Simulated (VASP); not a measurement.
Here is a VASP 6.6.1 calculation.

The input INCAR:

```
SYSTEM = CuO
  ALGO = Normal
  EDIFF = 1E-7
  ENCUT = 520
  GGA = PS
  ISIF = 2
  ISMEAR = -1
  LASPH = .TRUE.
  LCHARG = .FALSE.
  LREAL = .FALSE.
  LWAVE = .FALSE.
  NBANDS = 25
  NELM = 60
  PREC = Accurate
  SIGMA = 0.05
```

The input KPOINTS:

```
k-points
0
G
  10 10 5
  0 0 0
```

File POSCAR:

```
CuO
1.0
    2.3418500000     -1.7113000000      0.0000000000
    2.3418500000      1.7113000000      0.0000000000
   -0.8500274268      0.0000000000      5.0578693947
Cu O
2 2
Direct
    0.5063060000     -0.0089130000      0.5000460000
   -0.0030500000      0.5118650000      0.0077660000
    0.4125810000      0.5821750000      0.7543040000
    0.5793590000      0.4093460000      0.2516240000
```

Potentials or basis: VASP PAW PBE potentials, release 64 (Cu, O).

The run is started by

```bash
$ cat potpaw_PBE.64/Cu/POTCAR potpaw_PBE.64/O/POTCAR > POTCAR
$ mpirun -np 1 vasp_std > vasp.out
```

Task: Predict the band gap on the k mesh.

Result: None (metal or under the smearing width).

Task: Estimate the pressure.

Result: -2.3 GPa.

Forces in eV/Å, atoms in the order of the input:
```
Cu  -0.045  0.140  0.384
Cu  -0.191  0.012 -0.332
O    0.096 -0.439 -0.103
O    0.140  0.287  0.051
```

Caveat: the PAW data sets were made with another functional, which shifts forces and pressure a little; the run has no spin polarisation; semilocal functionals often make such compounds metallic where correlation or magnetic order opens a gap, which also shifts bond lengths.

The PBEsol single point behind this (4 atoms in its input) needed 2.8 min of wall time on one MPI rank of AMD EPYC 9R45 (Zen 5). The host was shared with other jobs, which can slow a run.
